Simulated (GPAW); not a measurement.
# CdS (Greenockite) (P6_3mc) in GPAW: settings compared

Aim: see how the results for CdS (Greenockite) move with the level of theory and the settings. Levels: PW91, BLYP+D3(BJ), BP86, PBEint. Tasks: relaxation of cell and atoms.

Program: GPAW 26.7.0. These are calculated values, not measurements. Logs are shortened: lines on timing, memory, paths and dates and some standing lists are left out, and cuts for length are marked. The log counts tension as positive stress, the text compression.

## Step 1: The crystal as given

Symmetry: P6_3mc, No. 186, hexagonal system. Conventional cell: a = 4.150 Å, b = 4.150 Å, c = 6.737 Å, α = 90.00°, β = 90.00°, γ = 120.00°. Around Cd (site symmetry 3m) lie 4 S at 2.53 to 2.54 Å. S (site symmetry 3m) has 4 Cd at 2.53 to 2.54 Å as nearest neighbours.

## Step 2: Relaxation of cell and atoms, PW91

Input file run.py:

```python
from ase.filters import FrechetCellFilter
from ase.io import read, write
from ase.optimize import FIRE
from gpaw import GPAW, PW, setup_paths

setup_paths.insert(0, '.')

atoms = read('CdS.cif')

calc = GPAW(mode=PW(600),
            xc='GGA_X_PW91+GGA_C_PW91',
            kpts={'size': (5, 5, 3), 'gamma': True},
            occupations={'name': 'fermi-dirac', 'width': 0.05},
            nbands=31,
            convergence={'density': 1e-06, 'energy': 1e-06, 'eigenstates': 1e-10},
            maxiter=150,
            txt='gpaw.txt')
atoms.calc = calc
opt = FIRE(FrechetCellFilter(atoms), trajectory='relax.traj', logfile='-')
done = opt.run(fmax=0.02, steps=40)
calc.write('gs.gpw')
write('result.traj', atoms)
print('Converged:', done)
print('Cell:', atoms.cell.cellpar().round(4))
print('Volume:', round(atoms.get_volume(), 4))
print(atoms.get_scaled_positions().round(5))
```

Input file CdS.cif:

```cif
data_CdS
_cell_length_a 4.15000000
_cell_length_b 4.15000000
_cell_length_c 6.73700000
_cell_angle_alpha 90.00000000
_cell_angle_beta 90.00000000
_cell_angle_gamma 120.00000000
_space_group_name_H-M_alt 'P6_3mc'
_space_group_name_Hall 'P 6c -2c'
_space_group_IT_number 186
loop_
_space_group_symop_operation_xyz
'x,y,z'
'x-y,x,z+1/2'
'-y,x-y,z'
'-x,-y,z+1/2'
'-x+y,-x,z'
'y,-x+y,z+1/2'
'y,x,z+1/2'
'x,x-y,z'
'x-y,-y,z+1/2'
'-y,-x,z'
'-x,-x+y,z+1/2'
'-x+y,y,z'
loop_
_atom_site_label
_atom_site_type_symbol
_atom_site_symmetry_multiplicity
_atom_site_Wyckoff_symbol
_atom_site_fract_x
_atom_site_fract_y
_atom_site_fract_z
_atom_site_occupancy
Cd1 Cd 2 b 0.6666666667 0.3333333333 0.5000000000 1
S1 S 2 b 0.6666666667 0.3333333333 0.8750000000 1
```

Potentials or basis: PAW data sets generated in the run's folder for this functional, pw.

Launch:

```sh
gpaw-setup -f GGA_X_PW91+GGA_C_PW91 Cd S
OMP_NUM_THREADS=1 python run.py
```

gpaw.txt:

```text
__  _  _
 | _ |_)|_||  |
 |__||  | ||/\| - 26.7.0

Input parameters:
  mode=PW(ecut=600.0),
  convergence={'density': 1e-06, 'energy': 1e-06, 'eigenstates': 1e-10},
  kpts=MonkhorstPack(size=(5, 5, 3), gamma=True),
  maxiter=150,
  nbands=31,
  occupations=Occupations(name='fermi-dirac', width=0.05),
  xc=XC(name='GGA_X_PW91+GGA_C_PW91')

Diagonalizing LCAO Hamiltonian
Converting LCAO to pw mode

            S

            Cd
        S

        Cd

Atoms  # Å, Bohr magnetons
|   | symbol |        x |        y |        z |    initial magnetic moments |
|---|--------|----------|----------|----------|-----------------------------|
| 0 |     Cd | 2.075000 | 1.198002 | 3.368500 | ( 0.0000,  0.0000,  0.0000) |
| 1 |     Cd | 0.000000 | 2.396004 | 0.000000 | ( 0.0000,  0.0000,  0.0000) |
| 2 |      S | 2.075000 | 1.198002 | 5.894875 | ( 0.0000,  0.0000,  0.0000) |
| 3 |      S | 0.000000 | 2.396004 | 2.526375 | ( 0.0000,  0.0000,  0.0000) |

Unit cell  # Å
| periodic |         x |        y |        z |  lengths |     angles |
|----------|-----------|----------|----------|----------|------------|
|      yes |  4.150000 | 0.000000 | 0.000000 | 4.150000 |  90.000000 |
|      yes | -2.075000 | 3.594005 | 0.000000 | 4.150000 |  90.000000 |
|      yes |  0.000000 | 0.000000 | 6.737000 | 6.737000 | 120.000000 |

Number of symmetries: 6
Symmetry operations  # r_c * U_cc + t_c -> r_c
|   | kind |            matrix            |
|---|------|------------------------------|
| 0 |  σ   |  1, 1, 0,  0,-1, 0,  0, 0, 1 |
| 1 |  E   |  1, 0, 0,  0, 1, 0,  0, 0, 1 |
| 2 |  C3  |  0, 1, 0, -1,-1, 0,  0, 0, 1 |
| 3 |  σ   |  0,-1, 0, -1, 0, 0,  0, 0, 1 |
| 4 |  σ   | -1, 0, 0,  1, 1, 0,  0, 0, 1 |
| 5 |  C3  | -1,-1, 0,  1, 0, 0,  0, 0, 1 |

BZ-sampling:
  Number of BZ points: 75
  Number of IBZ points: 12
[... 1619 lines left out ...]
|         12 |        -1.058 |     2.000 |
|         13 |         2.372 |     2.000 |
|         14 |         2.372 |     2.000 |
|         15 |         3.034 |     2.000 |
[... 8 lines left out ...]
|         24 |        10.557 |     0.000 |
|         25 |        10.584 |     0.000 |
|        ... |               |           |
|         30 |        14.554 |     0.000 |

Gap: 1.065 eV
Transition (v -> c):
  (s=0, k=0, n=17, [0.00, 0.00, 0.00]) -> (s=0, k=0, n=18, [0.00, 0.00, 0.00])
No difference between direct/indirect transitions

Stress tensor  # eV/Ang^3
|         x |         y |        z |
|-----------|-----------|----------|
|  0.000830 | -0.000000 | 0.000000 |
| -0.000000 |  0.000830 | 0.000000 |
|  0.000000 |  0.000000 | 0.002090 |

Forces  # eV/Ang
|        x |       y |        z |
|----------|---------|----------|
|  0.00000 | 0.00000 |  0.02315 |  # Cd   0
| -0.00000 | 0.00000 |  0.02314 |  # Cd   1
|  0.00000 | 0.00000 | -0.02438 |  # S    2
| -0.00000 | 0.00000 | -0.02436 |  # S    3

Interpolating wave functions to new cell

            S

            Cd
        S

        Cd

Atoms  # Å, Bohr magnetons
|   | symbol |        x |        y |         z |    initial magnetic moments |
|---|--------|----------|----------|-----------|-----------------------------|
| 0 |     Cd | 2.095097 | 1.209605 |  3.403091 | ( 0.0000,  0.0000,  0.0000) |
| 1 |     Cd | 0.000000 | 2.419210 | -0.007571 | ( 0.0000,  0.0000,  0.0000) |
| 2 |      S | 2.095097 | 1.209605 |  5.976168 | ( 0.0000,  0.0000,  0.0000) |
| 3 |      S | 0.000000 | 2.419210 |  2.565510 | ( 0.0000,  0.0000,  0.0000) |

Unit cell  # Å
| periodic |         x |        y |         z |  lengths |     angles |
|----------|-----------|----------|-----------|----------|------------|
|      yes |  4.190195 | 0.000000 | -0.000000 | 4.190195 |  90.000000 |
|      yes | -2.095097 | 3.628815 | -0.000000 | 4.190195 |  90.000000 |
|      yes |  0.000000 | 0.000000 |  6.821321 | 6.821321 | 120.000000 |

Number of symmetries: 6
Symmetry operations  # r_c * U_cc + t_c -> r_c
|   | kind |            matrix            |
|---|------|------------------------------|
| 0 |  σ   |  1, 1, 0,  0,-1, 0,  0, 0, 1 |
| 1 |  E   |  1, 0, 0,  0, 1, 0,  0, 0, 1 |
| 2 |  C3  |  0, 1, 0, -1,-1, 0,  0, 0, 1 |
| 3 |  σ   |  0,-1, 0, -1, 0, 0,  0, 0, 1 |
| 4 |  σ   | -1, 0, 0,  1, 1, 0,  0, 0, 1 |
| 5 |  C3  | -1,-1, 0,  1, 0, 0,  0, 0, 1 |

BZ-sampling:
  Number of BZ points: 75
  Number of IBZ points: 12
[... 165 lines left out ...]
|         12 |        -1.058 |     2.000 |
|         13 |         2.372 |     2.000 |
|         14 |         2.372 |     2.000 |
|         15 |         3.035 |     2.000 |
[... 8 lines left out ...]
|         24 |        10.558 |     0.000 |
|         25 |        10.585 |     0.000 |
|        ... |               |           |
|         30 |        14.555 |     0.000 |

Gap: 1.065 eV
Transition (v -> c):
  (s=0, k=0, n=17, [0.00, 0.00, 0.00]) -> (s=0, k=0, n=18, [0.00, 0.00, 0.00])
No difference between direct/indirect transitions

Stress tensor  # eV/Ang^3
|        x |         y |        z |
|----------|-----------|----------|
| 0.000821 | -0.000000 | 0.000000 |
| 0.000000 |  0.000821 | 0.000000 |
| 0.000000 |  0.000000 | 0.002048 |

Forces  # eV/Ang
|        x |        y |        z |
|----------|----------|----------|
| -0.00000 |  0.00000 |  0.02255 |  # Cd   0
|  0.00000 | -0.00000 |  0.02256 |  # Cd   1
|  0.00000 |  0.00000 | -0.02375 |  # S    2
|  0.00000 |  0.00000 | -0.02377 |  # S    3

Interpolating wave functions to new cell

            S

            Cd
        S
[... 197 lines left out ...]
|         12 |        -1.058 |     2.000 |
|         13 |         2.373 |     2.000 |
|         14 |         2.373 |     2.000 |
|         15 |         3.036 |     2.000 |
[... 8 lines left out ...]
|         24 |        10.560 |     0.000 |
|         25 |        10.587 |     0.000 |
|        ... |               |           |
|         30 |        14.556 |     0.000 |

Gap: 1.065 eV
Transition (v -> c):
  (s=0, k=0, n=17, [0.00, 0.00, 0.00]) -> (s=0, k=0, n=18, [0.00, 0.00, 0.00])
No difference between direct/indirect transitions

Stress tensor  # eV/Ang^3
|        x |         y |         z |
|----------|-----------|-----------|
| 0.000803 | -0.000000 |  0.000000 |
| 0.000000 |  0.000803 | -0.000000 |
| 0.000000 | -0.000000 |  0.001967 |

Forces  # eV/Ang
|        x |       y |        z |
|----------|---------|----------|
|  0.00000 | 0.00000 |  0.02135 |  # Cd   0
| -0.00000 | 0.00000 |  0.02137 |  # Cd   1
|  0.00000 | 0.00000 | -0.02254 |  # S    2
| -0.00000 | 0.00000 | -0.02257 |  # S    3

Interpolating wave functions to new cell

            S

            Cd
        S
[... 197 lines left out ...]
|         12 |        -1.058 |     2.000 |
|         13 |         2.374 |     2.000 |
|         14 |         2.374 |     2.000 |
|         15 |         3.038 |     2.000 |
[... 8 lines left out ...]
|         24 |        10.562 |     0.000 |
|         25 |        10.590 |     0.000 |
|        ... |               |           |
|         30 |        14.558 |     0.000 |

Gap: 1.065 eV
Transition (v -> c):
  (s=0, k=0, n=17, [0.00, 0.00, 0.00]) -> (s=0, k=0, n=18, [0.00, 0.00, 0.00])
No difference between direct/indirect transitions

Stress tensor  # eV/Ang^3
|        x |         y |         z |
|----------|-----------|-----------|
| 0.000775 | -0.000000 |  0.000000 |
| 0.000000 |  0.000775 | -0.000000 |
| 0.000000 | -0.000000 |  0.001846 |

Forces  # eV/Ang
|        x |        y |        z |
|----------|----------|----------|
| -0.00000 |  0.00000 |  0.01961 |  # Cd   0
|  0.00000 | -0.00000 |  0.01962 |  # Cd   1
| -0.00000 |  0.00000 | -0.02077 |  # S    2
|  0.00000 |  0.00000 | -0.02079 |  # S    3

Interpolating wave functions to new cell

            S

            Cd
        S
[... 198 lines left out ...]
|         12 |        -1.058 |     2.000 |
|         13 |         2.376 |     2.000 |
|         14 |         2.376 |     2.000 |
|         15 |         3.040 |     2.000 |
[... 8 lines left out ...]
|         24 |        10.565 |     0.000 |
|         25 |        10.594 |     0.000 |
|        ... |               |           |
|         30 |        14.561 |     0.000 |

Gap: 1.066 eV
Transition (v -> c):
  (s=0, k=0, n=17, [0.00, 0.00, 0.00]) -> (s=0, k=0, n=18, [0.00, 0.00, 0.00])
No difference between direct/indirect transitions

Stress tensor  # eV/Ang^3
|        x |         y |         z |
|----------|-----------|-----------|
| 0.000739 | -0.000000 |  0.000000 |
| 0.000000 |  0.000739 | -0.000000 |
| 0.000000 | -0.000000 |  0.001688 |

Forces  # eV/Ang
|        x |       y |        z |
|----------|---------|----------|
|  0.00000 | 0.00000 |  0.01741 |  # Cd   0
| -0.00000 | 0.00000 |  0.01741 |  # Cd   1
| -0.00000 | 0.00000 | -0.01849 |  # S    2
| -0.00000 | 0.00000 | -0.01850 |  # S    3

Interpolating wave functions to new cell

            S

            Cd
        S
[... 439 lines left out ...]
|         12 |        -1.058 |     2.000 |
|         13 |         2.380 |     2.000 |
|         14 |         2.380 |     2.000 |
|         15 |         3.046 |     2.000 |
[... 8 lines left out ...]
|         24 |        10.573 |     0.000 |
|         25 |        10.604 |     0.000 |
|        ... |               |           |
|         30 |        14.567 |     0.000 |

Gap: 1.067 eV
Transition (v -> c):
  (s=0, k=0, n=17, [0.00, 0.00, 0.00]) -> (s=0, k=0, n=18, [0.00, 0.00, 0.00])
No difference between direct/indirect transitions

Stress tensor  # eV/Ang^3
|         x |        y |         z |
|-----------|----------|-----------|
|  0.000638 | 0.000000 | -0.000000 |
|  0.000000 | 0.000638 |  0.000000 |
| -0.000000 | 0.000000 |  0.001273 |

Forces  # eV/Ang
|       x |        y |        z |
|---------|----------|----------|
| 0.00000 |  0.00000 |  0.01163 |  # Cd   0
| 0.00000 | -0.00000 |  0.01163 |  # Cd   1
| 0.00000 |  0.00000 | -0.01259 |  # S    2
| 0.00000 |  0.00000 | -0.01258 |  # S    3

Interpolating wave functions to new cell

            S

            Cd
        S

        Cd

Atoms  # Å, Bohr magnetons
|   | symbol |        x |        y |         z |    initial magnetic moments |
|---|--------|----------|----------|-----------|-----------------------------|
| 0 |     Cd | 2.094365 | 1.209182 |  3.401659 | ( 0.0000,  0.0000,  0.0000) |
| 1 |     Cd | 0.000000 | 2.418364 | -0.006163 | ( 0.0000,  0.0000,  0.0000) |
| 2 |      S | 2.094365 | 1.209182 |  5.969708 | ( 0.0000,  0.0000,  0.0000) |
| 3 |      S | 0.000000 | 2.418364 |  2.561890 | ( 0.0000,  0.0000,  0.0000) |
[... 188 lines left out ...]
|         12 |        -1.057 |     2.000 |
|         13 |         2.383 |     2.000 |
|         14 |         2.383 |     2.000 |
|         15 |         3.050 |     2.000 |
[... 8 lines left out ...]
|         24 |        10.577 |     0.000 |
|         25 |        10.610 |     0.000 |
|        ... |               |           |
|         30 |        14.572 |     0.000 |

Gap: 1.068 eV
Transition (v -> c):
  (s=0, k=0, n=17, [0.00, 0.00, 0.00]) -> (s=0, k=0, n=18, [0.00, 0.00, 0.00])
No difference between direct/indirect transitions

Stress tensor  # eV/Ang^3
|         x |         y |        z |
|-----------|-----------|----------|
|  0.000573 | -0.000000 | 0.000000 |
| -0.000000 |  0.000573 | 0.000000 |
|  0.000000 |  0.000000 | 0.001025 |

Forces  # eV/Ang
|        x |       y |        z |
|----------|---------|----------|
|  0.00000 | 0.00000 |  0.00825 |  # Cd   0
| -0.00000 | 0.00000 |  0.00825 |  # Cd   1
|  0.00000 | 0.00000 | -0.00914 |  # S    2
| -0.00000 | 0.00000 | -0.00914 |  # S    3

Interpolating wave functions to new cell

            S

            Cd
        S
[... 198 lines left out ...]
|         12 |        -1.057 |     2.000 |
|         13 |         2.386 |     2.000 |
|         14 |         2.386 |     2.000 |
|         15 |         3.055 |     2.000 |
[... 8 lines left out ...]
|         24 |        10.583 |     0.000 |
|         25 |        10.617 |     0.000 |
|        ... |               |           |
|         30 |        14.577 |     0.000 |

Gap: 1.069 eV
Transition (v -> c):
  (s=0, k=0, n=17, [0.00, 0.00, 0.00]) -> (s=0, k=0, n=18, [0.00, 0.00, 0.00])
No difference between direct/indirect transitions

Stress tensor  # eV/Ang^3
|         x |        y |        z |
|-----------|----------|----------|
|  0.000489 | 0.000000 | 0.000000 |
|  0.000000 | 0.000489 | 0.000000 |
| -0.000000 | 0.000000 | 0.000728 |

Forces  # eV/Ang
|        x |       y |        z |
|----------|---------|----------|
|  0.00000 | 0.00000 |  0.00431 |  # Cd   0
|  0.00000 | 0.00000 |  0.00431 |  # Cd   1
|  0.00000 | 0.00000 | -0.00512 |  # S    2
| -0.00000 | 0.00000 | -0.00511 |  # S    3

# Writing to gs.gpw (mode='')
```

Run time: 5.9 min. Hardware: 1 thread of Arm Neoverse V1, shared host; peak memory 0.27 GiB.

What came out:

- Free energy: -12.7617 eV
- Relaxed volume: 25.88 Å³/atom
- Relaxed cell: a = 4.188 Å, b = 4.188 Å, c = 6.814 Å, α = 90.00°, β = 90.00°, γ = 120.00°
- Space group after relaxing (to 0.05 Å): P6_3mc (No. 186)
- Energy gained by relaxing: 4.0 meV/atom
- Ionic steps: 15
- Pressure after relaxing: -0.1 GPa
- Largest force after relaxing: 0.005 eV/Å
- Band gap on the k mesh: 1.07 eV, direct

Forces in eV/Å, atoms in the order of the input:
```
Cd   0.000  0.000  0.004
Cd   0.000  0.000  0.004
S    0.000  0.000 -0.005
S    0.000  0.000 -0.005
```

Step by step:
| step | energy change (eV) | largest force (eV/Å) | pressure (GPa) | volume (Å³) |
| --- | --- | --- | --- | --- |
| 1 | 0.0000 | 0.0641 | 1.64 | 100.48 |
| 2 | -0.0022 | 0.0555 | 1.52 | 100.68 |
| 3 | -0.0059 | 0.0400 | 1.29 | 101.05 |
| 4 | -0.0100 | 0.0206 | 0.97 | 101.58 |
| 5 | -0.0136 | 0.0008 | 0.60 | 102.24 |
| 6 | -0.0155 | 0.0163 | 0.20 | 102.97 |
| 7 | -0.0156 | 0.0244 | -0.20 | 103.73 |
| 8 | -0.0157 | 0.0238 | -0.20 | 103.72 |
| 9 | -0.0157 | 0.0226 | -0.19 | 103.71 |
| 10 | -0.0157 | 0.0208 | -0.18 | 103.69 |
| 11 | -0.0158 | 0.0185 | -0.17 | 103.67 |
| 12 | -0.0158 | 0.0157 | -0.15 | 103.64 |
| 13 | -0.0158 | 0.0126 | -0.14 | 103.60 |
| 14 | -0.0159 | 0.0091 | -0.12 | 103.56 |
| 15 | -0.0159 | 0.0051 | -0.09 | 103.51 |

Final structure:
```xyz
4
Lattice="4.1883 0.0000 0.0000 -2.0941 3.6271 0.0000 0.0000 0.0000 6.8140" Properties=species:S:1:pos:R:3 pbc="T T T"
Cd    2.0941    1.2090    3.4012
Cd    0.0000    2.4181   -0.0058
S     2.0941    1.2090    5.9679
S     0.0000    2.4181    2.5609
```

Levels at points of the mesh, in eV from the valence-band top:
```
           k point  band 16  band 17  band 18  band 19  band 20  band 21
(0.00, 0.00, 0.00)    -0.04     0.00     0.00     1.07     2.69     6.42
```

Caveat: the real-space grid changes only in steps as the cell moves. Zero-point motion and thermal expansion aren't in these numbers.

## Step 3: Relaxation of cell and atoms, BLYP+D3(BJ)

Input file run.py:

```python
from ase import Atoms
from ase.calculators.mixing import SumCalculator
from ase.filters import FrechetCellFilter
from ase.io import write
from ase.optimize import LBFGS
from dftd3.ase import DFTD3
from gpaw import GPAW, PW, setup_paths

setup_paths.insert(0, '.')

atoms = Atoms(['Cd', 'Cd', 'S', 'S'],
              cell=[[4.15, 0.0, 0.0],
                    [-2.075, 3.5940054257, 0.0],
                    [0.0, 0.0, 6.737]],
              scaled_positions=[[0.6666666667, 0.3333333333, 0.5],
                                [0.3333333333, 0.6666666667, 0.0],
                                [0.6666666667, 0.3333333333, 0.875],
                                [0.3333333333, 0.6666666667, 0.375]],
              pbc=True)

calc = GPAW(mode=PW(600),
            xc='BLYP',
            kpts={'size': (5, 5, 3), 'gamma': True},
            occupations={'name': 'fermi-dirac', 'width': 0.05},
            nbands=31,
            convergence={'density': 1e-05, 'energy': 1e-05},
            eigensolver='davidson',
            maxiter=150,
            txt='gpaw.txt')
atoms.calc = SumCalculator([calc, DFTD3(method='blyp', damping='d3bj')])
opt = LBFGS(FrechetCellFilter(atoms), trajectory='relax.traj', logfile='-')
done = opt.run(fmax=0.05, steps=40)
calc.write('gs.gpw')
write('result.traj', atoms)
print('Converged:', done)
print('Cell:', atoms.cell.cellpar().round(4))
print('Volume:', round(atoms.get_volume(), 4))
print(atoms.get_scaled_positions().round(5))
```

Potentials or basis: PAW data sets generated in the run's folder for this functional, pw.

Launch:

```sh
gpaw-setup -f BLYP Cd S
OMP_NUM_THREADS=1 python run.py
```

Wall time 58 s (1 thread of Arm Neoverse V1, shared host); peak memory 0.23 GiB.

The run converged. Its results:

| Item | Value |
| --- | --- |
| Free energy | -13.1676 eV |
| Relaxed volume | 25.16 Å³/atom |
| Relaxed cell | a = 4.149 Å, b = 4.149 Å, c = 6.751 Å, α = 90.00°, β = 90.00°, γ = 120.00° |
| Space group after relaxing (to 0.05 Å) | P6_3mc (No. 186) |
| Energy gained by relaxing | 0.3 meV/atom |
| Ionic steps | 3 |
| Pressure after relaxing | 0.1 GPa |
| Largest force after relaxing | 0.008 eV/Å |
| Band gap on the k mesh | 1.11 eV, direct |
| Dispersion energy per atom | -0.662 eV |

Forces in eV/Å, atoms in the order of the input:
```
Cd   0.000  0.000  0.008
Cd   0.000  0.000  0.007
S    0.000  0.000 -0.007
S    0.000  0.000 -0.007
```

Stress tensor (GPa, compression positive):
```
0.01 0.00 0.00
0.00 0.01 0.00
0.00 0.00 0.16
```

The path:
```
step  energy change (eV)  largest force (eV/Å)  pressure (GPa)  volume (Å³)
   1              0.0000                0.0589            0.15       100.48
   2             -0.0003                0.0462            0.14       100.51
   3             -0.0011                0.0076            0.06       100.63
```

Final structure:
```yaml
crystal:
  lattice:
    - [4.14865, 0.00000, 0.00000]
    - [-2.07433, 3.59284, 0.00000]
    - [0.00000, 0.00000, 6.75145]
  atoms:
    - { symbol: Cd, position: [0.66667, 0.33333, 0.49934] }
    - { symbol: Cd, position: [0.33333, 0.66667, 0.99935] }
    - { symbol: S, position: [0.66667, 0.33333, 0.87566] }
    - { symbol: S, position: [0.33333, 0.66667, 0.37566] }
```

Levels at points of the mesh, in eV from the valence-band top:
```csv
k point,band 15,band 16,band 17,band 18,band 19,band 20,band 21,band 22
"(0.00, 0.00, 0.00)",-0.74,-0.05,0.00,0.00,1.11,2.72,6.43,6.43
```

Caveat: the real-space grid changes only in steps as the cell moves. As with any semilocal functional, this BLYP gap is likely too small.

[end of part 1 of 2]
